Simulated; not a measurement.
TiNCl: the effect of functional

TiNCl:

```
Ti Cl N
1.0
     3.25800    0.00000    0.00000
     0.00000    3.93700    0.00000
     0.00000    0.00000    7.80300
Ti Cl N
2 2 2
Direct
  0.50000 0.00000 0.90000
  0.00000 0.50000 0.10000
  0.00000 0.00000 0.67000
  0.50000 0.50000 0.33000
  0.00000 0.00000 0.05000
  0.50000 0.50000 0.95000
```

Alike in all runs:

```yaml
Program: an electronic-structure code
Task: band structure
Potentials_or_basis: all-electron LAPW, scalar-relativistic
Basis_error_allowed: 0.002 eV/atom
k_mesh: 8 × 7 × 4
Occupations: fermi-dirac, width 0.05 eV
Spin: no spin polarisation
```

One run gave: gap on the mesh 0.89 eV; pressure 0.5 GPa; largest force 0.55 eV/Å. Which functional did it use?
A. r2SCAN
B. LDA
C. PBEsol

A.

```csv
functional,cutoff,gap on the mesh (eV),pressure (GPa),largest force (eV/Å)
PBEsol,343 eV (chosen from the basis error),0.56,-1.6,0.68
LDA,342 eV (chosen from the basis error),0.53,-5.1,0.79
r2SCAN,343 eV (chosen from the basis error),0.89,0.5,0.55
```

Timing: 3 timed runs behind this (inputs of 6 atoms) needed 26 to 32 s of wall time each, on 4 threads of Intel Xeon Platinum 8488C (Sapphire Rapids). The hosts were shared with other jobs. The program was a development build.
